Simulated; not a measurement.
Input of a run:

input.yaml

```yaml
crystal:
  lattice:
    - [0.0, 2.92585, 2.92585]
    - [2.92585, 0.0, 2.92585]
    - [2.92585, 2.92585, 0.0]
  atoms:
    - { symbol: Hg, position: [0.0, 0.0, 0.0] }
    - { symbol: S, position: [0.75, 0.75, 0.75] }
hamiltonian:
  xc: pbesol
  pseudopotentials: { kind: paw }
kpoints:
  mp_grid: { grid: [6, 6, 6] }
scf:
  occupations: { method: fermi_dirac, width: 0.05 }
phonons:
  method: dfpt
  qmesh: [2, 2, 2]
  temperatures: { t_max: 1000, t_step: 100 }
  qpath:
    path:
      - [[0.0, 0.0, 0.0], [0.5, 0.0, 0.5], [0.5, 0.25, 0.75], [0.375, 0.375, 0.75], [0.0, 0.0, 0.0], [0.5, 0.5, 0.5], [0.625, 0.25, 0.625], [0.5, 0.25, 0.75], [0.5, 0.5, 0.5], [0.375, 0.375, 0.75]]
      - [[0.625, 0.25, 0.625], [0.5, 0.0, 0.5]]
    npoints: 8
```

Potentials or basis: built-in PAW.

Launch:

```console
$ dft run input.yaml --threads 2 --pin off --max-ram 5632MiB --backend cpu --events-out ev --progress --plain --runs-dir out
```

Task: What does it give for the highest phonon frequency?

Result: 291 cm⁻¹.

Task: Estimate the band gap on the k mesh.

Result: None (metal or under the smearing width).

Phonon frequencies in cm⁻¹ (negative: imaginary):
| q point | frequencies |
| --- | --- |
| (0.000, 0.000, 0.000) | 0 0 0 176 176 176 |
| (0.000, 0.000, -0.500) | 23 23 91 223 223 291 |
| (0.000, -0.500, -0.500) | 22 22 101 262 262 276 |

Caveat: the q mesh is small, so phonon branches between its points and thermal values are rough. The run has no spin-orbit coupling, so splittings on Hg are missing.

The PBEsol phonon run behind this took 34 s on 2 threads of Intel Xeon at 2.5 GHz (Skylake/Cascade Lake), with a peak memory of 0.56 GiB. The host was shared with other jobs. The program was a development build.
